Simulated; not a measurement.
From the elastic tensor of ZrN at 15 GPa (stress–strain coefficients) to moduli and sound speeds

Computed with DFT PBEsol, scalar-relativistic, plane waves, PAW. Settings: 420 eV plane-wave cutoff, Γ-centred 18×18×8 mesh, Fermi-Dirac smearing of 0.15 eV. No spin polarisation.

Symmetry: P6_3/mmc, No. 194, hexagonal system. The conventional cell has a = 3.107 Å, b = 3.107 Å, c = 5.358 Å, α = 90.00°, β = 90.00°, γ = 120.00°. Around Zr (site symmetry -6m2) lie 6 N at 2.24 Å. N (site symmetry -3m) has 6 Zr at 2.24 Å as nearest neighbours.

In a metal, frequencies and elastic constants depend on the k mesh and the smearing, soft modes and shear constants most. Other phases may be more stable at this pressure.

Relaxed-ion constants (GPa, on the Cartesian axes of the calculation):
C11 = 586.1, C12 = 189.7, C13 = 188.7, C22 = 586.1, C23 = 188.7, C33 = 621.7, C44 = 164.4, C55 = 164.4, C66 = 198.2 GPa; the others vanish.

Density 7.799 g/cm³; 4 atoms in 44.81 Å³.

The values that follow are for a polycrystal of randomly turned grains, by Hill's mean where one number stands.

- Bulk modulus, Voigt / Reuss / Hill: 325.4 / 325.2 / 325.3 GPa
- Shear modulus, Voigt / Reuss / Hill: 187.2 / 185.1 / 186.2 GPa
- Young's modulus: 469 GPa
- Poisson ratio: 0.260
- Pugh ratio B/G: 1.75
- Universal anisotropy index: 0.06
- Longitudinal and transverse sound speeds: 8575 and 4886 m/s
- Debye temperature from the mean sound speed: 723 K

This form isn't the usual stable structure of the compound at low pressure.

Cost: 1 run of about 2.4 core-minutes, on AMD EPYC 9R45 (Zen 5) (shared hosts).